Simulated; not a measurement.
**Calculated ³⁷Cl NMR of the central transition for PdCl2**

Cell: a Materials Project structure (computed, not necessarily an observed phase), taken as it stands.

Space group R-3:H (No. 148); a = 13.1438, c = 8.9107 Å, γ = 120.00°.

```csv
site,Wyckoff,site symmetry,x,y,z
Pd,18f,1,0.8332,0.9333,0.8467
Cl7,18f,1,0.4023,0.1024,0.3339
Cl13,18f,1,0.8346,0.9338,0.3020
```

One atom of each set is listed; the run and its k-mesh use a cell of 18 atoms with edges of 8.15, 8.15, 8.15 Å.

Method: Kohn–Sham DFT, PBE, plane waves and PAW, scalar-relativistic, 420 eV cutoff, Γ-centred 4×4×4 k-points, Fermi–Dirac smearing 0.02 eV.

³⁷Cl has I = 3/2 and Q = -63.93 mb (Pyykkö 2018); at 28.2 T its Larmor frequency is ν₀ = 98.0 MHz. Only the quadrupole interaction is simulated: positions count from each site's isotropic chemical shift, and shift anisotropy, dipolar and J coupling are left out.

Problem. Give C_Q, η, the quadrupolar product P_Q = |C_Q|(1 + η²/3)^½, the second-order isotropic shift and the breadth of the pattern (static powder) for each Cl site.

Solution. 

| site | first shell | C_Q (MHz) | η | P_Q (MHz) | δ_QIS (ppm) | breadth (kHz) |
| --- | --- | --- | --- | --- | --- | --- |
| Cl7 | 2 Pd at 2.32–2.33 Å, angle 92°; also 1 Pd at 3.31 Å | 36.6 | 0.13 | 36.7 | -3513 | 1996 |
| Cl13 | 2 Pd at 2.32 Å, angle 91° | 37.7 | 0.10 | 37.7 | -3702 | 2044 |

δ_QIS = −(ν_Q²/30ν₀²)[I(I+1) − 3/4](1 + η²/3) × 10⁶ ppm with ν_Q = 3|C_Q|/[2I(2I−1)]; it falls as 1/B₀² in ppm, and the breadth as 1/B₀ in kHz.

At Cl7 and Cl13 V_zz stands upright on the plane of its two bonds (within 1°) in each case.

With ν_Q/ν₀ up to 0.19, terms beyond second order are no longer negligible.

Without spin–orbit coupling (the program notes it for Pd) the gradients can shift by some per cent, and by up to a factor of two, as the program warns.

Hardware: 1 thread of Arm Neoverse V2 (aarch64; 8 cores open to the job, memory cap 2.5 GiB, no GPU), a shared host with a load of 0.5 a core. Wall time 51 s, CPU time 52 s, peak memory 0.97 GiB.
